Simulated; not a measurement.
WSe$_{2}$: other elements on the same sites

Method: DFT PBEsol, scalar-relativistic, plane waves, PAW. Settings: 420 eV cutoff, 12×12×2 k-mesh, Gaussian smearing of 0.02 eV, no spin polarisation.

Starting point, cell and atoms relaxed:

```cif
data_structure
_symmetry_space_group_name_H-M 'P 1'
_symmetry_Int_Tables_number 1
_cell_length_a 3.2711
_cell_length_b 3.2711
_cell_length_c 13.2237
_cell_angle_alpha 90.000
_cell_angle_beta 90.000
_cell_angle_gamma 120.000
_cell_volume 122.54
loop_
_atom_site_label
_atom_site_type_symbol
_atom_site_fract_x
_atom_site_fract_y
_atom_site_fract_z
_atom_site_occupancy
W1 W 0.66667 0.33333 0.75000 1
W2 W 0.33333 0.66667 0.25000 1
Se1 Se 0.33333 0.66667 0.87661 1
Se2 Se 0.66667 0.33333 0.37661 1
Se3 Se 0.33333 0.66667 0.62339 1
Se4 Se 0.66667 0.33333 0.12339 1
```

Each substitution replaces an element on all its sites; cell and atoms are then relaxed within the symmetry of the start. The crystals needn't be the stable forms of their compositions. Lengths are those of the primitive cell. Mesh and smearing follow each crystal's size and gap, and collinear spin was kept, from parallel moments, in VSe2 alone; the others ran without spin polarisation. Gaps are Kohn–Sham gaps over the whole zone.

Energies of formation count from the elements' standard states in the same functional (gases as molecules, bromine and mercury as crystals, carbon as graphite, phosphorus as black phosphorus), at zero temperature and without zero-point motion.

Spin-orbit coupling is left out, which matters for the bands and energies of heavy elements.

| formula | V (Å³/atom) | a (Å) | b (Å) | c (Å) | gap (eV) | space group | ΔH_f (eV/atom) | moment (μB/cell) |
| --- | --- | --- | --- | --- | --- | --- | --- | --- |
| WSe2 | 20.42 | 3.271 | 3.271 | 13.224 | 1.02 | P6_3/mmc (194) | -0.595 | 0.00 |

One substitution gave 19.48 Å³/atom, a metal and a formation energy of -0.729 eV/atom. Which?
A. W→V
B. Se→S
C. W→Mo
D. W→Ta

A. VSe2.

Timing: 14 of the runs behind this took 0.53 s to 2 min of wall time each (median 13 s), on 1 to 8 threads of various Arm Neoverse and Intel Xeon processors (where recorded). Launch command of the longest: `dft run input.yaml --threads 1 --pin off --max-ram 2560MiB --backend cpu --events-out ev --progress --plain --runs-dir out`. Some hosts were shared with other jobs. The program was a development build.
